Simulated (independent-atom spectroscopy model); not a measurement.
**Ti₂CdC: electron backscattering and penetration**

Material: Ti₂CdC, density 6.114 g/cm³ (from a DFT-relaxed cell). Simulated by single-scattering Monte Carlo in a thick homogeneous target (6000 tracks per energy, so values carry statistical noise): Dirac partial-wave elastic cross sections of free atoms and continuous slowing down by the Joy-Luo formula, without straggling or secondary electrons. Tracks are followed down to 3 % of the beam energy or 100 eV, whichever is larger.

Beam tilt 70° from the normal.

```
beam (keV)  backscatter coefficient  mean exit energy / beam energy  depth holding 99 % of tracks (nm)  median deposition depth (nm)  radius holding 90 % of exits (nm)
         2                     0.56                            0.75                                 34                           7.0                                 23
        15                     0.60                            0.81                                810                           200                                510
        50                     0.60                            0.84                               6100                          1600                               3600
```

Run: 1.3 s of CPU time on 1 thread of Intel(R) Xeon(R) Processor @ 2.60GHz (shared host), peak memory 0.87 GiB.
